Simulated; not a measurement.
Predict the output of the script below (the Python package of the program (0.2.0)).

Input file `sr3asn.extxyz`:
```text
5
Lattice="5.09566939 0.0 0.0 0.0 5.09566939 0.0 0.0 0.0 5.09566939" Properties=species:S:1:pos:R:3 pbc="T T T"
Sr    0.00000000    2.54783470    2.54783470
Sr    2.54783470    0.00000000    2.54783470
Sr    2.54783470    2.54783470    0.00000000
As    0.00000000    0.00000000    0.00000000
N     2.54783470    2.54783470    2.54783470
```

`sr3asn.py`
```python
"""Band structure of Sr3AsN."""

from dataclasses import dataclass
import warnings

import dft as az
import numpy as np


@dataclass(frozen=True)
class Options:
    xc: str = "lda"
    mesh: tuple[int, ...] = (4, 4, 4)
    filling: str = "cold"
    sigma: float = 0.01
    n_empty: int = 10


settings = Options()


def main() -> None:
    warnings.simplefilter("ignore", az.DeckWarning)

    structure = az.Crystal.from_extxyz("sr3asn.extxyz")

    # vertices of the path, as fractions of the reciprocal vectors
    path = [
        ("G", (0.0, 0.0, 0.0)),
        ("X", (0.0, 0.5, 0.0)),
        ("M", (0.5, 0.5, 0.0)),
        ("G", (0.0, 0.0, 0.0)),
        ("R", (0.5, 0.5, 0.5)),
        ("X", (0.0, 0.5, 0.0)),
    ]
    model = (
        structure.calculation()
        .functional(settings.xc)
        .kpoints(*settings.mesh)
        .occupations(settings.filling, width=settings.sigma)
        .band_structure([point for _, point in path], intervals=6)
        .scf(extra_bands=settings.n_empty)
    )
    out = model.run(threads=1)
    r = out.report

    for key in ("converged", "n_iterations", "n_electrons", "n_kpoints", "n_pw", "n_symmetry_ops", "free_energy_ev", "fermi_energy_ev"):
        print(f"{key:18s} {r[key]}")

    used = r["setup"]
    print("cutoffs (eV):", used["ecut_ev"], used["ecutrho_ev"], " FFT grid:", used["fft_dense"])
    print("cell volume {:.3f} A^3, {} symmetry operations".format(used["cell_volume_ang3"], used["n_sym_ops"]))

    bands = out.band_structure()
    fermi = bands.fermi_energy_ev
    print(f"zero of the bands: {fermi:.3f} eV, the Fermi level found on the SCF mesh")
    for spin, channel in enumerate(bands.channels):
        print("channel", spin, "- computed levels within 6 eV of the Fermi level")
        for i, (label, _) in enumerate(path):
            levels = channel.eigenvalues_ev[i * 6] - fermi
            print(f"  {label:3s}", " ".join(f"{e:7.3f}" for e in levels if abs(e) < 6))


if __name__ == "__main__":
    main()
```

```console
$ python sr3asn.py
converged          True
n_iterations       7
n_electrons        50.0
n_kpoints          10
n_pw               2553
n_symmetry_ops     48
free_energy_ev     -15485.33285357253
fermi_energy_ev    8.198607799028228
cutoffs (eV): 420.0 1680.0  FFT grid: [36, 36, 36]
cell volume 132.313 A^3, 48 symmetry operations
zero of the bands: 8.199 eV, the Fermi level found on the SCF mesh
channel 0 - computed levels within 6 eV of the Fermi level
  G    -1.025  -1.025  -1.025  -0.177  -0.177  -0.177   0.162   0.251   0.251   1.188   1.188   1.188   4.590   4.590   4.590
  X    -2.894  -2.028  -1.370  -1.370  -0.727  -0.727   1.566   1.572   1.774   2.847   3.240   3.799   3.799   4.479   4.479   4.484
  M    -2.789  -2.789  -1.685  -1.685  -1.625  -1.031   2.276   2.898   2.898   2.995   2.995   3.219   3.915   4.419   4.564   5.030
  G    -1.025  -1.025  -1.025  -0.177  -0.177  -0.177   0.162   0.251   0.251   1.188   1.188   1.188   4.590   4.590   4.590
  R    -2.684  -2.684  -2.684  -1.549  -1.549  -1.549   1.896   1.896   1.896   2.555   3.398   3.398   3.398   5.186   5.186
  X    -2.894  -2.028  -1.370  -1.370  -0.727  -0.727   1.566   1.572   1.774   2.847   3.240   3.799   3.799   4.479   4.479   4.484
```

Notes:
- Total energies depend on the potentials; only differences at equal settings carry meaning. A total without «per atom» is that of the cell as typed.
- The computed bands are complete only to about 4.5 eV above the Fermi level.
- An absolute Fermi energy rests on an arbitrary zero of the periodic potential and has no direct meaning.
- In a crystal with a gap the Fermi level's place inside it depends on smearing and mesh.
- The structure comes from a database of computed cells and needn't be a stable or known phase.
- Levels are Kohn-Sham eigenvalues on this mesh, without spin-orbit coupling.
- It ran for 4.3 s on 1 thread of Intel(R) Xeon(R) Platinum 8488C (Sapphire Rapids), on a shared host, peak memory 0.45 GiB.

(Lines on the test bed's own set-up are left out of the output.)
